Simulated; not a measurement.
# Stress against strain in Na

```
CELL_PARAMETERS angstrom
3.76700 0.00000 0.00000
-1.88350 3.26232 0.00000
0.00000 0.00000 6.15400
ATOMIC_POSITIONS crystal
Na 0.33333 0.66667 0.25000
Na 0.66667 0.33333 0.75000
```

Atom numbers follow the list: Na1, Na2.

Conventional cell: a = 3.767 Å, b = 3.767 Å, c = 6.154 Å, α = 90.00°, β = 90.00°, γ = 120.00°. Na (atom 1) is surrounded by 12 Na at 3.77 Å.

Structure: COD 9011000, as refined from experiment and not relaxed.

Theory: DFT, PBE, all-electron LAPW, scalar-relativistic.

Sampling and basis: a Γ-centred 13×13×7 k mesh, Fermi–Dirac smearing of 0.05 eV, basis error target 0.25 meV/atom, no spin polarisation.

The strain is applied along the Cartesian axes of the cell as listed (the other components stay zero). Fractional coordinates are held (clamped ions).

σ is the change of stress from the unstrained cell, whose pressure is -0.14 GPa (positive in compression); in σ tension is positive, so slopes are stress–strain coefficients at that pressure. In a metal the k mesh adds noise.

Only quantities that a quadratic follows smoothly over the whole series are listed; rougher ones are left out.

```tsv
εxx = εyy	σzz (GPa)	σxx (GPa)
-0.0300	-0.24	-0.61
-0.0200	-0.17	-0.38
-0.0100	-0.09	-0.18
0.0000	0.00	0.00
0.0200	0.18	0.30
0.0300	0.27	0.43
```

**Question.** Fit the series and read off the stiffness at zero strain.

**Answer.** Least-squares fits y = p0 + p1 x + p2 x² to the rows give σzz (GPa): p1 = 8.59, p2 = 20; σxx (GPa): p1 = 17.2, p2 = -100. So C13 + C23 = 9 GPa and C11 + C12 = 17 GPa, for these axes.

**Question.** One run, at εxx = εyy = 0.0100, is withheld. Predict its row.

**Answer.** The fits give 0.08, 0.16; the run gave 0.09, 0.16.

Time and hardware: 7 timed runs behind this (inputs of 2 atoms) needed 5 to 9 s of wall time each (median 6.1 s), on one thread of Intel Xeon Platinum 8488C (Sapphire Rapids), where recorded. Some hosts were shared, so the times are rough. The program was a development build.
